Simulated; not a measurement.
Ba2ZnN2: all-electron results

```
Ba Zn N
1.0
    -2.07600    2.07600    6.52750
     2.07600   -2.07600    6.52750
     2.07600    2.07600   -6.52750
Ba Zn N
2 1 2
Cartesian
  0.0000 0.0000 4.4948
  0.0000 0.0000 8.5602
  0.0000 0.0000 0.0000
  0.0000 0.0000 1.8421
  0.0000 0.0000 11.2129
```

Atoms are numbered in the order listed.

The cell is COD entry 1005020, as deposited and not checked against the literature; nothing was relaxed.

No spin–orbit coupling, which matters for the heavy atoms here.

All numbers are computed: DFT, PBE, all-electron LAPW, scalar-relativistic; DFT, PBE, PAW with the program's default frozen-core files, scalar-relativistic; DFT, PBE, all-electron PAW with datasets made for the crystal, scalar-relativistic.

For LAPW: a Γ-centred 5×5×7 k mesh, Fermi–Dirac smearing of 0.02 eV, basis error target 1 meV/atom, no spin polarisation; this mesh doesn't keep the crystal's whole symmetry, which leaves small spurious terms. PAW takes a cutoff of 420 eV at this cell. The crystal-made all-electron datasets (AE datasets) take a cutoff of 460 eV at this cell. The runs share mesh, smearing and spin set-up. Values come from LAPW unless marked.

No spin–orbit coupling: at heavy atoms the gradients can be off by tens of per cent for that reason.

```
Pressure at this cell                                                                                                  : 0.57 GPa
Band gap                                                                                                               : 0.53 eV, indirect from Γ to X (0, 0, 0.5) (the direct gap is only 0.03 eV larger)
Stress xx, yy, zz (compression positive)                                                                               : 1.00, 1.00, -0.29 GPa
Largest force                                                                                                          : 0.044 eV/Å on N4
Smallest direct gap on the path                                                                                        : 0.56 eV
Löwdin charges (with 1.07 e of the cell spilling out of the atomic basis, so their sizes and signs hang on that basis) : Ba1 1.59, Zn3 1.14, N4 -1.62 e
Bader charges (from the PAW run)                                                                                       : Ba1 +1.33, Zn3 +0.49, N4 -1.57 e
Field gradients Vzz (crystal-made datasets)                                                                            : Ba1 16.8, Zn3 -19.2, N4 2.7 in 10²¹ V/m²
Volume per atom                                                                                                        : 22.51 Å³
```

Timing: 3 timed runs behind this (inputs of 5 atoms) took 40 s to 6.1 min of wall time each, on 2 threads (processor not recorded). The program was a development build.
